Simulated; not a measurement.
Band structure of Hg

```
CELL_PARAMETERS angstrom
-2.06969 2.06969 1.80226
2.06969 -2.06969 1.80226
2.06969 2.06969 -1.80226
ATOMIC_POSITIONS crystal
Hg 0.00000 0.00000 0.00000
```

Structure from Materials Project entry mp-569289 (possibly hypothetical), not relaxed further.

Spin–orbit coupling is left out, though it moves levels of the heavy atoms by tenths of an eV or more.

All numbers below come from DFT, r2SCAN, all-electron LAPW, scalar-relativistic.

Settings: a Γ-centred 13×13×13 k mesh, Fermi–Dirac smearing of 0.08 eV, basis error target 0.5 meV/atom, no spin polarisation.

Points in fractions of the reciprocal vectors of this cell: Γ (0, 0, 0), X (0, 0, 0.5), M (-0.5, 0.5, 0.5), Z (0.44, 0.44, -0.44), Z0 (-0.44, 0.56, 0.44), P (0.25, 0.25, 0.25). The path joins them by straight lines in the order Γ–X–M–Γ–Z–Z0–M–X–P; legs that retrace an earlier one aren't tabulated. Energies are in eV from the Fermi level.

**Question.** Is there a gap?

**Answer.** none: bands cross the Fermi level, a metal.

**Question.** List the levels between -14 and 3.5 eV at the symmetry points.

**Answer.** 
Γ: -7.30, -6.91, -6.66 (×2), -6.44, -6.16
X: -7.18, -6.83, -6.49, -6.31, -5.91, -2.40, -0.52
M: -7.18, -7.12, -5.98 (×2), -5.90, 1.05, 3.09 (×2)
Z: -7.10, -7.08, -6.05 (×2), -5.94, 0.80, 3.38 (×2)
Z0: -7.10, -7.08, -6.05 (×2), -5.94, 0.80, 3.38 (×2)
P: -6.74 (×2), -6.64, -6.29, -6.13, -1.19, 2.91

Cost: the run behind this took 24 s of wall time on one thread of Arm Neoverse V2. The command was `dft run input.yaml --threads 1 --pin off --max-ram 2048MiB --backend cpu --events-out ev --progress --plain --runs-dir out`. The host was shared with other jobs. The program was a development build.
